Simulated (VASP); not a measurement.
Runs of VASP 6.6.1 on CaS. All rows change the cell; the cell of one of them follows. The structure is tetragonal, space group I4/mmm (No. 139). Conventional cell: a = 3.820 Å, b = 3.820 Å, c = 5.686 Å, α = 90.00°, β = 90.00°, γ = 90.00°. Around Ca (site symmetry 4/mmm) lie 6 S at 2.70 to 2.84 Å. S (site symmetry 4/mmm) has 6 Ca at 2.70 to 2.84 Å as nearest neighbours. 

```tsv
cell	gap on the mesh (eV)	pressure (GPa)
strain -0.050 along x and y, +0.000 along z, atoms carried along	(b)	6.1
strain +0.025 along x and y, -0.025 along z, atoms carried along	2.23	-2.4
strain -0.050 along x and y, +0.025 along z, atoms carried along	(a)	4.6
strain +0.050 along x and y, -0.050 along z, atoms carried along	2.24	-2.4
```

Alike in all rows: task single point; level PBEsol; potentials or basis VASP PAW PBE potentials, release 64 (Ca_sv, S); no spin polarisation; k mesh 8 × 8 × 8; cutoff (eV) 520; smearing gaussian 0.05 eV.

**Question.** Estimate the missing entries.

**Answer.** (a) 1.97; (b) 1.90.

Caveats: the PAW data sets were made with another functional, which shifts forces and pressure a little.

A k mesh can miss the band edges.

Cost: 4 timed runs behind this (PBEsol single point; inputs of 2 atoms) took 30 to 33 s of wall time each, on one MPI rank of Intel Xeon Platinum 8259CL (Skylake/Cascade Lake). Launch command: `mpirun -np 1 vasp_std > vasp.out`. The hosts were shared with other jobs, which can slow a run.
